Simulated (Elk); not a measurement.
Ti2O: equation of state with PBE

Crystal: Ti2O.

```
Ti O
1.0
     2.91940    0.00000    0.00000
    -1.45970    2.52827    0.00000
     0.00000    0.00000    4.71300
Ti O
2 1
Direct
  0.33333 0.66667 0.72126
  0.66667 0.33333 0.27874
  0.00000 0.00000 0.00000
```

* Program: Elk 11.2.3 (patched build)
* Task: equation of state
* Functional: PBE
* Potentials or basis: APW+lo converged
* rgkmax: 10
* k mesh: 10 × 10 × 6
* Occupations: fermi-dirac, width 0.05 eV
* Spin: no spin polarisation
* Muffin-tin radii: Ti 2.15, O 1.61 bohr
* gmaxvr: 20
* lmaxapw: 10
* lmaxo: 8
* nrmtscf: 1.5
* nxlo: 2
* lorbcnd: yes
* nempty: 8
* epspot: 1e-06
* epsengy: 1e-05
* maxscl: 120
* tforce: yes

```
Equilibrium volume                        : 12.28 Å³/atom (rough: see the caveat)
Bulk modulus at fixed shape and positions : 182 GPa (rough)
```

Energy against volume, from the lowest point:
| volume (Å³/atom) | energy (meV/atom) |
| --- | --- |
| 10.900 | 109.08 |
| 11.132 | 72.91 |
| 11.364 | 44.90 |
| 11.596 | 24.27 |
| 11.828 | 10.32 |
| 12.059 | 2.42 |
| 12.291 | 0.00 |

All runs of the series together: 14 min on 4 threads of Arm Neoverse V1, on a shared host.

Caveat: the minimum lies near or beyond the end of the volumes run; the cell was scaled at fixed shape and fractional positions, which overstates the stiffness of a crystal with free parameters, most of all of layers and chains.
